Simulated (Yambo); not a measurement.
# SnS2 (Berndtite-2T) (P-3m1) in Yambo: further runs

One crystal, SnS2 (Berndtite-2T), is run at these levels: PBE; tasks: energy-loss spectrum.

Everything below comes from runs of Yambo 5.3.0. Logs are shortened: lines on timing, memory, paths and dates and some standing lists are left out, and cuts for length are marked.

### Step 1. Starting point

The structure is trigonal, space group P-3m1 (No. 164). Conventional cell: a = 3.639 Å, b = 3.639 Å, c = 5.868 Å, α = 90.00°, β = 90.00°, γ = 120.00°. Sn (site symmetry -3m) is surrounded by 6 S at 2.56 Å. S (site symmetry 3m) has 3 Sn at 2.56 Å as nearest neighbours.

### Step 2. Energy-loss spectrum, PBE

Input file eels2.in:

```
optics
chi
Chimod= "HARTREE"
% BndsRnXd
 1 | 43 |
%
NGsBlkXd= 3 Ry
% LongDrXd
 1 | 1 | 1 |
%
% QpntsRXd
 4 | 4 |
%
% EnRngeXd
 0 | 50 | eV
%
% DmRngeXd
 0.3 | 0.3 | eV
%
ETStpsXd= 250
```

Input file scf.in:

```
&CONTROL
  calculation = 'scf'
  prefix = 'pwscf'
  outdir = './tmp'
  pseudo_dir = './pseudo'
/
&SYSTEM
  ibrav = 0
  nat = 3
  ntyp = 2
  ecutwfc = 72
  nbnd = 20
  occupations = 'smearing'
  smearing = 'fd'
  degauss = 0.00367493
  force_symmorphic = .true.
/
&ELECTRONS
  conv_thr = 6d-10
  electron_maxstep = 120
  mixing_beta = 0.5
/
ATOMIC_SPECIES
Sn   118.7100 Sn.upf
S     32.0600 S.upf
CELL_PARAMETERS angstrom
   3.6390000000    0.0000000000    0.0000000000
  -1.8195000000    3.1514664444    0.0000000000
   0.0000000000    0.0000000000    5.8680000000
ATOMIC_POSITIONS crystal
Sn     0.0000000000    0.0000000000    0.0000000000
S      0.6666666667    0.3333333333    0.7500000000
S      0.3333333333    0.6666666667    0.2500000000
K_POINTS automatic
12 12 6 0 0 0
```

Input file nscf.in:

```
&CONTROL
  calculation = 'nscf'
  prefix = 'pwscf'
  outdir = './tmp'
  pseudo_dir = './pseudo'
/
&SYSTEM
  ibrav = 0
  nat = 3
  ntyp = 2
  ecutwfc = 72
  nbnd = 43
  occupations = 'fixed'
  force_symmorphic = .true.
/
&ELECTRONS
  conv_thr = 1d-08
  diago_full_acc = .true.
  diago_thr_init = 1d-06
/
ATOMIC_SPECIES
Sn   118.7100 Sn.upf
S     32.0600 S.upf
CELL_PARAMETERS angstrom
   3.6390000000    0.0000000000    0.0000000000
  -1.8195000000    3.1514664444    0.0000000000
   0.0000000000    0.0000000000    5.8680000000
ATOMIC_POSITIONS crystal
Sn     0.0000000000    0.0000000000    0.0000000000
S      0.6666666667    0.3333333333    0.7500000000
S      0.3333333333    0.6666666667    0.2500000000
K_POINTS automatic
9 9 6 0 0 0
```

Potentials or basis: PseudoDojo 0.4.1 SR PBE standard.

Command:

```
$ OMP_NUM_THREADS=1 pw.x -in scf.in > scf.out
$ OMP_NUM_THREADS=1 pw.x -in nscf.in > nscf.out
$ cd tmp/pwscf.save; p2y; mv SAVE ../..; cd ../..
$ OMP_NUM_THREADS=1 yambo
$ OMP_NUM_THREADS=1 yambo -F eels2.in -J eels2 -C eels2_out
```

Yambo's report:

```text
[... sections 02.01 to 02.04 as in the set-up run ...]

  [02.05] Energies & Occupations
  ==============================

  [X] === General ===
  [X] Electronic Temperature                        :  0.000000  0.000000 [eV K]
  [X] Bosonic    Temperature                        :  0.000000  0.000000 [eV K]
  [X] Finite Temperature mode                       : no
  [X] El. density                                   :  0.38636E+24 [cm-3]
  [X] Fermi Level                                   :  6.807033 [eV]

  [X] === Gaps and Widths ===
  [X] Conduction Band Min                           :  1.380635 [eV]
  [X] Valence Band Max                              :  0.000000 [eV]
  [X] Filled Bands                                  :  13
  [X] Empty Bands                                   :   14   43
  [X] Direct Gap                                    :  1.951739 [eV]
  [X] Direct Gap localized at k                     :  18
  [X] Indirect Gap                                  :  1.380635 [eV]
  [X] Indirect Gap between kpts                     :   1  19
  [X] Last valence band width                       :  1.437995 [eV]
  [X] 1st conduction band width                     :  1.729614 [eV]

 [03] Transferred momenta grid and indexing
 ==========================================

 IBZ Q-points                                      :   62
 BZ  Q-points                                      :   486

 K/Q-points units:
 rlu = crystal or reduced units; cc = cartesian coordinates; iku = interal k-units

 Q [ 1]         [rlu]:  0.000000  0.000000  0.000000
 Q [ 2]         [rlu]:  0.000000  0.000000  0.166667
 Q [ 3]         [rlu]:  0.000000  0.000000  0.333333
 Q [ 4]         [rlu]:  0.000000  0.000000 -0.500000
 Q [ 5]         [rlu]: -0.94330E-17  0.11111       0.0000
 Q [ 6]         [rlu]: -0.94330E-17  0.11111      0.16667
 Q [ 7]         [rlu]: -0.94330E-17  0.11111      0.33333
 Q [ 8]         [rlu]: -0.94330E-17  0.11111     -0.50000
 Q [ 9]         [rlu]: -0.18866E-16  0.22222       0.0000
 Q [10]         [rlu]: -0.18866E-16  0.22222      0.16667
 Q [11]         [rlu]: -0.18866E-16  0.22222      0.33333
 Q [12]         [rlu]: -0.18866E-16  0.22222     -0.50000
 Q [13]         [rlu]: -0.28299E-16  0.33333       0.0000
 Q [14]         [rlu]: -0.28299E-16  0.33333      0.16667
 Q [15]         [rlu]: -0.28299E-16  0.33333      0.33333
[... 33 lines left out ...]
 Q [49]         [rlu]: -0.94330E-17  0.11111     -0.16667
 Q [50]         [rlu]: -0.94330E-17  0.11111     -0.33333

 Remaining 12 points informations can be written running with -fatlog

 [04] Optics
 ===========

 [WF-X loader] Normalization (few states)  min/max  :  0.50373E-17   1.0000

 [X-CG] R(p) Tot o/o(of R):   19551  189540     100
```

Wall time 5.7 min (1 thread of Arm Neoverse V1, shared host); peak memory 0.85 GiB.

Results:

```yaml
Band_gap_on_the_k_mesh_mean-field_level: 1.38 eV, indirect (least direct gap 1.95 eV)
Peak_of_the_energy-loss_function: 19.1 eV
```

Energy-loss function at q = [0.0, 0.0, -0.5] (reciprocal lattice):
| energy (eV) | loss |
| --- | --- |
| 0.0 | 0.008 |
| 2.2 | 0.031 |
| 4.4 | 0.067 |
| 6.4 | 0.097 |
| 8.6 | 0.128 |
| 10.8 | 0.235 |
| 13.1 | 0.346 |
| 15.3 | 0.663 |
| 17.5 | 1.172 |
| 19.5 | 1.906 |
| 21.7 | 1.465 |
| 23.9 | 0.980 |
| 26.1 | 0.709 |
| 28.3 | 0.659 |
| 30.5 | 0.416 |
| 32.5 | 0.213 |
| 34.7 | 0.204 |
| 36.9 | 0.163 |
| 39.2 | 0.158 |
| 41.4 | 0.127 |
| 43.6 | 0.127 |
| 45.6 | 0.168 |
| 47.8 | 0.240 |
| 50.0 | 0.578 |

Caveat: spin-orbit coupling is left out, which moves the levels of the heavy elements; an odd mesh through Γ misses points on the zone boundary, where band edges often lie.

### Step 3. Energy-loss spectrum, PBE

Input file eels3.in:

```
optics
chi
Chimod= "HARTREE"
% BndsRnXd
 1 | 43 |
%
NGsBlkXd= 3 Ry
% LongDrXd
 1 | 1 | 1 |
%
% QpntsRXd
 5 | 5 |
%
% EnRngeXd
 0 | 50 | eV
%
% DmRngeXd
 0.3 | 0.3 | eV
%
ETStpsXd= 250
```

scf.in is that of step 2.

nscf.in is that of step 2.

Potentials or basis: PseudoDojo 0.4.1 SR PBE standard.

Command:

```
$ OMP_NUM_THREADS=1 pw.x -in scf.in > scf.out
$ OMP_NUM_THREADS=1 pw.x -in nscf.in > nscf.out
$ cd tmp/pwscf.save; p2y; mv SAVE ../..; cd ../..
$ OMP_NUM_THREADS=1 yambo
$ OMP_NUM_THREADS=1 yambo -F eels3.in -J eels3 -C eels3_out
```

Yambo's report:

```text
[... sections 02.01 to 02.04 as in the set-up run ...]

  [02.05] Energies & Occupations
  ==============================

  [X] === General ===
  [X] Electronic Temperature                        :  0.000000  0.000000 [eV K]
  [X] Bosonic    Temperature                        :  0.000000  0.000000 [eV K]
  [X] Finite Temperature mode                       : no
  [X] El. density                                   :  0.38636E+24 [cm-3]
  [X] Fermi Level                                   :  6.807033 [eV]

  [X] === Gaps and Widths ===
  [X] Conduction Band Min                           :  1.380635 [eV]
  [X] Valence Band Max                              :  0.000000 [eV]
  [X] Filled Bands                                  :  13
  [X] Empty Bands                                   :   14   43
  [X] Direct Gap                                    :  1.951739 [eV]
  [X] Direct Gap localized at k                     :  18
  [X] Indirect Gap                                  :  1.380635 [eV]
  [X] Indirect Gap between kpts                     :   1  19
  [X] Last valence band width                       :  1.437995 [eV]
  [X] 1st conduction band width                     :  1.729614 [eV]

 [03] Transferred momenta grid and indexing
 ==========================================

 IBZ Q-points                                      :   62
 BZ  Q-points                                      :   486

 K/Q-points units:
 rlu = crystal or reduced units; cc = cartesian coordinates; iku = interal k-units

 Q [ 1]         [rlu]:  0.000000  0.000000  0.000000
 Q [ 2]         [rlu]:  0.000000  0.000000  0.166667
 Q [ 3]         [rlu]:  0.000000  0.000000  0.333333
 Q [ 4]         [rlu]:  0.000000  0.000000 -0.500000
 Q [ 5]         [rlu]: -0.94330E-17  0.11111       0.0000
 Q [ 6]         [rlu]: -0.94330E-17  0.11111      0.16667
 Q [ 7]         [rlu]: -0.94330E-17  0.11111      0.33333
 Q [ 8]         [rlu]: -0.94330E-17  0.11111     -0.50000
 Q [ 9]         [rlu]: -0.18866E-16  0.22222       0.0000
 Q [10]         [rlu]: -0.18866E-16  0.22222      0.16667
 Q [11]         [rlu]: -0.18866E-16  0.22222      0.33333
 Q [12]         [rlu]: -0.18866E-16  0.22222     -0.50000
 Q [13]         [rlu]: -0.28299E-16  0.33333       0.0000
 Q [14]         [rlu]: -0.28299E-16  0.33333      0.16667
 Q [15]         [rlu]: -0.28299E-16  0.33333      0.33333
[... 33 lines left out ...]
 Q [49]         [rlu]: -0.94330E-17  0.11111     -0.16667
 Q [50]         [rlu]: -0.94330E-17  0.11111     -0.33333

 Remaining 12 points informations can be written running with -fatlog

 [04] Optics
 ===========

 [WF-X loader] Normalization (few states)  min/max  :  0.50373E-17   1.0000

 [X-CG] R(p) Tot o/o(of R):   59155  189540     100
```

o-eels3.eel_q5_inv_rpa_dyson:

```text
# Electron Energy Loss @ Q(5): -0.94330054E-17  0.11111111       0.0000000     [iku]
#
# [ X ] Hartree size                              :   43
# [GEN] GF Energies                               : Perdew, Burke & Ernzerhof(X)+Perdew, Burke & Ernzerhof(C)
# [GEN] Green`s Function                          : T-ordered
#
#    E[1] [eV]          Im(eel)            Re(eel)            Im(eel_o)          Re(eel_o)
#
        0.000000           0.006736          -0.138529           0.006450          -0.122791
        0.200803           0.006766          -0.138315           0.006478          -0.122592
        0.401606           0.006860          -0.137669           0.006562          -0.121990
        0.602410           0.007024          -0.136578           0.006710          -0.120974
        0.803213           0.007271          -0.135020           0.006932          -0.119525
        1.004016           0.007626          -0.132961           0.007253          -0.117611
[... 242 lines left out ...]
        49.79920           0.507423          -1.346953           0.105762          -1.364305
        50.00000           0.458818          -1.481215           0.080529          -1.358023
#
```

Wall time 6.2 min (1 thread of Arm Neoverse V1, shared host); peak memory 0.85 GiB.

What came out:

- Band gap on the k mesh, mean-field level: 1.38 eV, indirect (least direct gap 1.95 eV)
- Peak of the energy-loss function: 18.1 eV

Energy-loss function at q = [0.0, 0.11111, 0.0] (reciprocal lattice):
```tsv
energy (eV)	loss
0.0	0.007
2.2	0.018
4.4	0.055
6.4	0.124
8.6	0.282
10.8	0.388
13.1	0.686
15.3	1.050
17.5	1.885
19.5	1.667
21.7	1.337
23.9	0.690
26.1	0.543
28.3	0.767
30.5	0.473
32.5	0.214
34.7	0.211
36.9	0.151
39.2	0.163
41.4	0.133
43.6	0.121
45.6	0.185
47.8	0.220
50.0	0.459
```

Caveat: spin-orbit coupling is left out, which moves the levels of the heavy elements; an odd mesh through Γ misses points on the zone boundary, where band edges often lie.
